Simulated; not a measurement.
# SnAu (Yuanjiangite): further runs on the relaxed cell

One table from this session's results is given with a row withheld; the runs are named, their logs left out.

The COD entry's cell or inner coordinates are ideal or old and differ from later refinements, so a difference from it is no clean test against experiment.

Computed with an electronic-structure code (DFT PBE, scalar-relativistic, plane waves, PAW, unless a step's input says otherwise).

1 further run of the same task is left out (set aside as unsound or not needed).

## The starting structure

Symmetry: P6_3/mmc, No. 194, hexagonal system. The conventional cell has a = 4.414 Å, b = 4.414 Å, c = 5.670 Å, α = 90.00°, β = 90.00°, γ = 120.00°. Sn (site symmetry -6m2) has 6 Au at 2.92 Å as nearest neighbours. Around Au (site symmetry -3m) lie 2 Au at 2.83 Å and 6 Sn at 2.92 Å.

Coordinates:

```
Sn Au
1.0
     4.41421    0.00000    0.00000
    -2.20710    3.82282    0.00000
     0.00000    0.00000    5.66981
Sn Au
2 2
Direct
  0.33333 0.66667 0.25000
  0.66667 0.33333 0.75000
  0.00000 0.00000 0.00000
  0.00000 0.00000 0.50000
```

This cell was relaxed beforehand with the same method: volume 23.92 Å³/atom, gap on the mesh none (metal).

Set-up of the first run:

input.yaml reads:

```yaml
crystal:
  lattice:
    - [4.4142097288, 0.0, 0.0]
    - [-2.2071048644, 3.8228177628, 0.0]
    - [0.0, 0.0, 5.6698098225]
  atoms:
    - { symbol: Sn, position: [0.3333333333, 0.6666666667, 0.25] }
    - { symbol: Sn, position: [0.6666666667, 0.3333333333, 0.75] }
    - { symbol: Au, position: [0.0, 0.0, 0.0] }
    - { symbol: Au, position: [0.0, 0.0, 0.5] }
basis:
  ecutwfc: 420
kpoints:
  mp_grid: { grid: [12, 12, 8] }
hamiltonian:
  xc: pbesol
scf:
  occupations: { method: gaussian, width: 0.1 }
output:
  forces: true
  stress: true
  eigenvalues: true
relax:
  adjacent_minimum: "off"
  f_tol: 0.005
  max_steps: 50
  cell: { stress_tol: 0.05 }
```

Started as:

```console
> dft run input.yaml --threads 2 --pin off --max-ram 5120MiB --backend cpu --events-out ev --progress --plain --runs-dir out
```

Steps of the session up to this table: Relaxing with PBEsol; Relaxing with PBE+D3(BJ); The cell under LDA; The cell under r2SCAN.

One table of the session follows, with a row left open; its other results are not shown here.

It belongs to the step «Relaxed cells side by side». 

| functional | a (Å) | b (Å) | c (Å) | volume (Å³/atom) |
| --- | --- | --- | --- | --- |
| PBE | 4.414 | 4.414 | 5.670 | 23.92 |
| PBEsol | 4.334 | 4.334 | 5.554 | 22.59 |
| PBE+D3(BJ) | 4.342 | 4.342 | 5.611 | 22.90 |
| LDA | 4.293 | 4.293 | 5.509 | 21.98 |
| r2SCAN | ? | ? | ? | ? |

Estimate the missing values for r2SCAN.

As computed: a (Å): 4.355; b (Å): 4.355; c (Å): 5.608; volume (Å³/atom): 23.03. In the column «a (Å)» it lies between PBE+D3(BJ) (4.342) and PBE (4.414).

Wall time of the runs with 4 atoms in the input, where recorded: PBE cell relaxation, 27 s; LDA cell relaxation, 50 s; PBE+D3(BJ) cell relaxation, 52 s; PBEsol cell relaxation, 52 s; r2SCAN cell relaxation, 2 min. They ran on 2 threads of Arm Neoverse V1 or Intel Xeon 6975P-C (Granite Rapids). The times give a sense of scale, and aren't a controlled comparison. The hosts were shared with other jobs. The program was a development build.
